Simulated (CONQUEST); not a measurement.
Crystal: GeMo3.

```
Mo Ge
1.0
     4.93996    0.00000    0.00000
     0.00000    4.93996    0.00000
     0.00000    0.00000    4.93996
Mo Ge
6 2
Direct
  0.00000 0.25000 0.50000
  0.00000 0.75000 0.50000
  0.75000 0.50000 0.00000
  0.25000 0.50000 0.00000
  0.50000 0.00000 0.25000
  0.50000 0.00000 0.75000
  0.50000 0.50000 0.50000
  0.00000 0.00000 0.00000
```

The cell comes from a database or a generator and needn't be the stable form of this composition.

```yaml
Program: CONQUEST 1.3
Task: single point
Functional: PBE
Potentials_or_basis: PseudoDojo NC PBE, DZP, grid cutoff 120 Ha
k_mesh: 6 × 6 × 6
Occupations: fermi-dirac, width 0.05 eV
Spin: no spin polarisation
```

On this cell: pressure 6.6 GPa; largest force zero by symmetry; band gap on the k mesh none (metal or under the smearing width).

The same run follows on a disturbed copy (atoms moved at random, drawn with an rms of 0.05 Å):

```
Mo Ge
1.0
     4.93996    0.00000    0.00000
     0.00000    4.93996    0.00000
     0.00000    0.00000    4.93996
Mo Ge
6 2
Direct
  0.99821 0.24882 0.49920
  0.00196 0.75550 0.49428
  0.75445 0.49761 0.99812
  0.24456 0.50315 0.99946
  0.50099 0.99533 0.23950
  0.49765 0.99526 0.74459
  0.50625 0.49371 0.50268
  0.00281 0.00178 0.00732
```

Task: What changes?

Result: The energy (extrapolated to zero smearing) moves by +8.8 meV/atom; pressure 7.1 GPa; largest force 0.822 eV/Å; band gap on the k mesh none (metal or under the smearing width).

Forces in eV/Å, atoms in the order of the input:
```
Mo   0.279  0.360  0.107
Mo  -0.046 -0.587  0.436
Mo  -0.704  0.125  0.011
Mo   0.771 -0.275 -0.082
Mo   0.007  0.149  0.488
Mo   0.183  0.120 -0.123
Ge  -0.312  0.128 -0.202
Ge  -0.148 -0.041 -0.595
```

Caveats: the basis of atomic orbitals isn't converged, which shifts pressures, moduli and gaps.

Timing: of two timed runs behind this (PBE single point), the shorter needed 4.5 min of wall time and the longer 6.9 min, on one thread of Intel Xeon Platinum 8488C (Sapphire Rapids). Launch command: `OMP_NUM_THREADS=1 Conquest`. The hosts were shared, so the times are rough.
